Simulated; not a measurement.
Input and command of a calculation (plane waves; scalar-relativistic PAW potentials unless the input names others):

```yaml
crystal:
  lattice:
    - [-5.8280391831, -5.8280391831, 5.8280391831]
    - [5.8280391831, -5.8280391831, -5.8280391831]
    - [5.8280391831, 5.8280391831, 5.8280391831]
  atoms:
    - { symbol: Zn, position: [0.2503230753, 0.0008272523, 0.7504504254], spin: 0.2 }
    - { symbol: In, position: [0.0017116218, 0.0009186057, -0.0037275609] }
    - { symbol: In, position: [0.4961997614, 0.7522198751, 0.750621886] }
    - { symbol: In, position: [0.2502960383, 0.7522853538, -0.0038430118] }
    - { symbol: In, position: [0.004620482, 0.7549157476, 0.255945136] }
    - { symbol: In, position: [0.7505245927, 0.000683632, 0.2507865849] }
    - { symbol: In, position: [0.4961093052, 0.0007706613, 0.5017342697] }
    - { symbol: In, position: [0.0017405461, 0.2467244699, 0.7507314395] }
    - { symbol: In, position: [0.7503176586, 0.5009439354, 0.750195101] }
    - { symbol: In, position: [0.4990429124, 0.4952845351, -0.0008148323] }
    - { symbol: In, position: [0.2500938638, 0.5008726545, 0.2504684374] }
    - { symbol: In, position: [0.004654109, 0.5062579182, 0.5045638521] }
    - { symbol: In, position: [0.7559191321, 0.7549869931, 0.5046503246] }
    - { symbol: In, position: [0.7444352935, 0.249261007, -0.0010439922] }
    - { symbol: In, position: [0.4989586161, 0.2494581072, 0.2448523515] }
    - { symbol: In, position: [0.2502763037, 0.2465457849, 0.5018498414] }
    - { symbol: P, position: [0.2501923985, 0.7658022393, 0.7502201145], spin: 0.2 }
    - { symbol: P, position: [0.0009141374, 0.7514877693, 0.0017538177] }
    - { symbol: P, position: [0.4994041633, 0.5013108442, 0.7502774093] }
    - { symbol: P, position: [0.2502418775, 0.5015364797, -0.0003222742] }
    - { symbol: P, position: [-0.0015357644, 0.4997710089, 0.2494087485] }
    - { symbol: P, position: [0.7495833396, 0.7490976787, 0.249650157] }
    - { symbol: P, position: [0.5016844354, 0.7514114073, 0.5011352257] }
    - { symbol: P, position: [0.0152927889, 0.0007498195, 0.7503819197], spin: 0.2 }
    - { symbol: P, position: [0.7508169867, 0.2499641916, 0.7502787279] }
    - { symbol: P, position: [0.4849266745, 0.2355836923, -0.0147772024], spin: 0.2 }
    - { symbol: P, position: [0.2501768161, 0.2499937596, 0.2510906812] }
    - { symbol: P, position: [0.0009934694, 0.2521452918, 0.5012869357] }
    - { symbol: P, position: [0.7495775677, 0.4999715325, 0.4987352725] }
    - { symbol: P, position: [0.7509435854, 0.0006769919, -0.0002560926] }
    - { symbol: P, position: [0.4994688507, 0.0006414788, 0.250975757] }
    - { symbol: P, position: [0.2502132825, 0.0006121725, 0.5154070866], spin: 0.2 }
  host:
    lattice:
      - [0.0, 2.9140195915, 2.9140195915]
      - [2.9140195915, 0.0, 2.9140195915]
      - [2.9140195915, 2.9140195915, 0.0]
    atoms:
      - { symbol: In, position: [0.0, 0.0, 0.0] }
      - { symbol: P, position: [0.75, 0.75, 0.75] }
basis:
  ecutwfc: 420
  xc_grid: 2
kpoints:
  mp_grid: { grid: [2, 2, 2], shift: [0.5, 0.5, 0.5] }
hamiltonian:
  xc: lda+u
scf:
  occupations: { method: gaussian, width: 0.01 }
  max_iter: 50
output:
  forces: true
  eigenvalues: true
magnetization:
  spin_polarized: true
```

```bash
dft run input.yaml --threads 4 --pin off --max-ram 8192MiB --backend cpu --events-out ev --progress --plain --runs-dir out
```

Problem. What will the program do with this input?

Solution. The program refuses it, because of an unknown functional (hamiltonian.xc: "lda" → "lda+u"). With the sound run's settings it is accepted.

Abridged log:
```
Error: YAML parse error: error: line 53 column 7: hamiltonian.xc: unknown variant `lda+u`, expected one of `lda`, `lda-pw`, `pw92`, `pbe`, `pbesol`, `rpbe`, `revpbe`, `blyp`, `pbe0`, `revpbe0`, `b3lyp`, `b3lyp5`, `hse06`, `wpbeh`, `hiss`, `lc_wpbe`, `cam_b3lyp`, `hf`, `r2scan`, `r2scanh`, `r2scan0`, `r2scan50`
  --> <input>:53:7
   |
51 |   mp_grid: { grid: [2, 2, 2], shift: [0.5, 0.5, 0.5] }
52 | hamiltonian:
53 |   xc: lda+u
   |       ^ hamiltonian.xc: unknown variant `lda+u`, expected one of `lda`, `lda-pw`, `pw92`, `pbe`, `pbesol`, `rpbe`, `revpbe`, `blyp`, `pbe0`, `revpbe0`, `b3lyp`, `b3lyp5`, `hse06`, `wpbeh`, `hiss`, `lc_wpbe`, `cam_b3lyp`, `hf`, `r2scan`, `r2scanh`, `r2scan0`, `r2scan50`
54 | scf:
55 |   occupations: { method: gaussian, width: 0.01 }
   |
```